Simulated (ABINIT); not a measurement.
Crystal: Ti2C.

```
Ti C
1.0
     1.54070    0.88952    4.81377
    -1.54070    0.88952    4.81377
     0.00000   -1.77905    4.81377
Ti C
2 1
Direct
  0.75450 0.75450 0.75450
  0.24550 0.24550 0.24550
  0.50000 0.50000 0.50000
```

The cell comes from a database or a generator and needn't be the stable form of this composition.

Base run:

* Program: ABINIT 10.8.3 (patched build)
* Functional: revPBE
* Potentials or basis: JTH PAW PBE v2.0
* Cutoff: 626 eV
* k mesh: 10 × 10 × 10
* Occupations: fermi-dirac, width 0.05 eV
* Spin: no spin polarisation

Its results: band gap on the k mesh none (metal or under the smearing width); pressure 3.7 GPa; largest force 0.137 eV/Å.

Q: After a change of settings the same cell gave: band gap on the k mesh none (metal or under the smearing width); pressure 1.1 GPa; largest force 0.048 eV/Å. Which change was it?
A. functional from revPBE to PBE
B. functional from revPBE to AM05
C. functional from revPBE to r2SCAN
D. functional from revPBE to WC

A: A.

PBE binds more tightly than revPBE, so the same cell stands under less pressure.

Caveats: the PAW data sets were made with another functional, which shifts forces and pressure a little (some runs).

Timing: 11 timed runs behind this (inputs of 3 atoms) took 4.2 to 16 min of wall time each (median 4.4 min), on one thread of Arm Neoverse V1. Among them: revPBE single point, 4.3 min; PBE single point, 4.4 min; AM05 single point, 4.4 min; r2SCAN single point, 16 min. Each time covers all that its run computed. The hosts were shared with other jobs, which can slow a run.
